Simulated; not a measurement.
# BeCo: equation of state

The task here is to estimate one member of a computed series from the others.

Program: an electronic-structure code. Level of theory: DFT PBE, scalar-relativistic. These are calculated values, not measurements.

## Starting point

Symmetry: Pm-3m, No. 221, cubic system. Conventional cell: a = 2.606 Å, b = 2.606 Å, c = 2.606 Å, α = 90.00°, β = 90.00°, γ = 90.00°. Around Be (site symmetry m-3m) lie 8 Co at 2.26 Å. Co (site symmetry m-3m) is surrounded by 8 Be at 2.26 Å.

Coordinates:

```xyz
2
Lattice="2.6060 0.0000 0.0000 0.0000 2.6060 0.0000 0.0000 0.0000 2.6060" Properties=species:S:1:pos:R:3 pbc="T T T"
Be    0.0000    0.0000    0.0000
Co    1.3030    1.3030    1.3030
```

The cell is a deposited one (Crystallography Open Database entry 9008806); the temperature and pressure of the measurement aren't taken into account, and nothing was relaxed.

Atoms are numbered in the order of the input: Be1, Co2.

Set-up of the first run:

Input file input.yaml:

```yaml
crystal:
  lattice:
    - [2.5618219739, 0.0, 0.0]
    - [0.0, 2.5618219739, 0.0]
    - [0.0, 0.0, 2.5618219739]
  atoms:
    - { symbol: Be, position: [0.0, 0.0, 0.0] }
    - { symbol: Co, position: [0.5, 0.5, 0.5], spin: 2.0 }
magnetization:
  spin_polarized: true
kpoints:
  mp_grid: { grid: [14, 14, 14] }
scf:
  occupations: { method: fermi_dirac, width: 0.05 }
hamiltonian:
  xc: pbe
  pseudopotentials: { kind: all_electron, lapw: { basis_error: 0.0005 } }
output:
  forces: true
  stress: true
  eigenvalues: true
```

Among the steps run: Volume × 0.95, LAPW; Volume × 0.95, PAW; Volume × 0.95, crystal datasets; Volume × 0.975, LAPW; Volume × 0.975, PAW; Volume × 1.025, LAPW; Volume × 1.025, PAW; Volume × 1.05, LAPW; Volume × 1.05, PAW; Volume × 1.05, crystal datasets.

One of the session's tables, all rows but one given; the rest of the session is left out.

It belongs to the step «Fits». 

```
          method  volume (Å³/atom)  moment Co2 (μB)
            LAPW             8.407             0.39
            LAPW             8.628                ?
            LAPW             8.849             0.41
            LAPW             9.070             0.43
            LAPW             9.291             0.44
             PAW             8.407             0.38
             PAW             8.628             0.39
             PAW             8.849             0.41
             PAW             9.070             0.42
             PAW             9.291             0.44
crystal datasets             8.407             0.38
crystal datasets             8.849             0.41
crystal datasets             9.291             0.44
```

Q: Estimate the row for LAPW, 8.628 from the others.

The run gave: moment Co2 (μB): 0.40. In the column «moment Co2 (μB)» it lies between PAW, 8.628 (0.39) and LAPW, 8.849 (0.41).

To keep in mind: Warnings in the runs' records: crystal datasets made.

Run times: 13 timed runs behind this (inputs of 2 atoms) needed 6.4 to 37 s of wall time each (median 20 s), on one thread (processor not recorded). The program was a development build.
